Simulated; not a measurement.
## BaSi2: strain energy, fitted

BaSi2, P-3m1, a = 4.070 Å, c = 5.337 Å. The structure is a COD entry; whether it is the stable form wasn't checked. The program: PBE, PAW, 420 eV, Γ-centred 12×12×8 mesh on 3 atoms, Gaussian smearing 0.10 eV; no spin polarisation. Series: strain along c alone, the other axes held, atoms relaxed; x is the strain in per cent. y is the free energy over the unstrained cell, V0 = 25.524 Å³/atom.

| x (%) | y (meV/atom) |
| --- | --- |
| -4.5 | ? |
| -3.0 | 5.42 |
| -1.5 | 1.33 |
| 0.0 | 0.00 |
| 1.5 | 1.28 |
| 3.0 | 5.02 |
| 4.5 | 11.10 |

Problem. Fit y = c2 x² + c3 x³ to the other rows, turn c2 into a modulus, and predict the missing energy.

Solution. Least squares on the rows shown. y = 0.5804 x² − 0.007202 x³. In eV per unit strain² c2 is 5.804; this is C33 with relaxed ions (E = ½ C33 V0 ε²): 2 × 5.804 × 160.2 / (25.524) = 73 GPa. At x = -4.5 the fit asked for gives 12.41 meV/atom. The run gave 12.36 meV/atom, so the fit is 0.05 meV/atom too high, a small miss on the scale of the series.

Wall-clock times with 3 atoms in the input, where recorded: PBE single point, 8.6 s; PBE relaxation (6 runs), 18 to 20 s each. They ran on one thread (processor not recorded). The times give a sense of scale, and aren't a controlled comparison. The program was a development build.
